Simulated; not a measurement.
**In₂O₃: 113In nuclear quadrupole resonance**

Cell: an entry of the Crystallography Open Database (COD), its atoms then relaxed with PBE in this cell.

```cif
data_In2O3
_symmetry_space_group_name_H-M 'Ia-3'
_symmetry_Int_Tables_number 206
_cell_length_a 10.1200
_cell_length_b 10.1200
_cell_length_c 10.1200
_cell_angle_alpha 90.000
_cell_angle_beta 90.000
_cell_angle_gamma 90.000
loop_
_atom_site_label
_atom_site_type_symbol
_atom_site_symmetry_multiplicity
_atom_site_Wyckoff_symbol
_atom_site_fract_x
_atom_site_fract_y
_atom_site_fract_z
In1 In 8 b 0.2500 0.2500 0.2500
In5 In 24 d 0.9662 0.0000 0.2500
O O 48 e 0.1186 0.1089 0.3453
```

One atom of each set is listed; the run and its k-mesh use a cell of 40 atoms with edges of 8.76, 8.76, 8.76 Å.

Level of theory: DFT, PBE, plane waves and PAW, scalar-relativistic, 420 eV cutoff, Γ-centred 3×3×3 k-points, Fermi–Dirac smearing 0.02 eV.

113In: I = 9/2, Q = 761.0 mb (year-2017 value). Static lattice, zero field.

Problem. At which frequencies do the 113In NQR lines lie?

Solution. For I = 9/2 and η = 0 the lines are |C_Q|/24 times 1, 2, 3 and 4; η shifts the lowest up most. At large η the states mix, and weaker lines appear at sums of the main ones; lines under 5 % of the strongest are left out.

```
site  atoms  V_zz (10²¹ V/m²)  C_Q (MHz)     η        line frequencies (MHz)
 In1      4              8.36        154  0.00        6.41, 12.8, 19.2, 25.6
 In5     12              5.28       97.1  0.96  9.76, 10.2, 14.3, 14.9, 19.9
```

Problem. And for ¹¹⁵In (I = 9/2, Q = 772.0 mb) on In1?

Solution. C_Q scales with Q to 156 MHz, with lines at 6.50, 13.0, 19.5, 26.0 MHz.

An axis of threefold or higher order runs through In1, so V_zz lies along it and η is zero.

At this cell the PBE pressure is 8 GPa, so with PBE the cell would grow if it were relaxed. Without spin–orbit coupling (the program notes it for In) the gradients can shift by some per cent, and by up to a factor of two, as the program warns. The database positions were far from equilibrium, so the relaxed structure may not be the compound's real one.

The run behind this (40 atoms in its input) took 5.1 min on one thread of Intel Xeon Platinum 8259CL (Skylake/Cascade Lake), with a peak memory of 1.3 GiB. The command was `dft run input.yaml --threads 1 --pin off --max-ram 3072MiB --backend cpu --events-out ev --progress --plain --runs-dir out`. The host was shared, and the program was a development build.
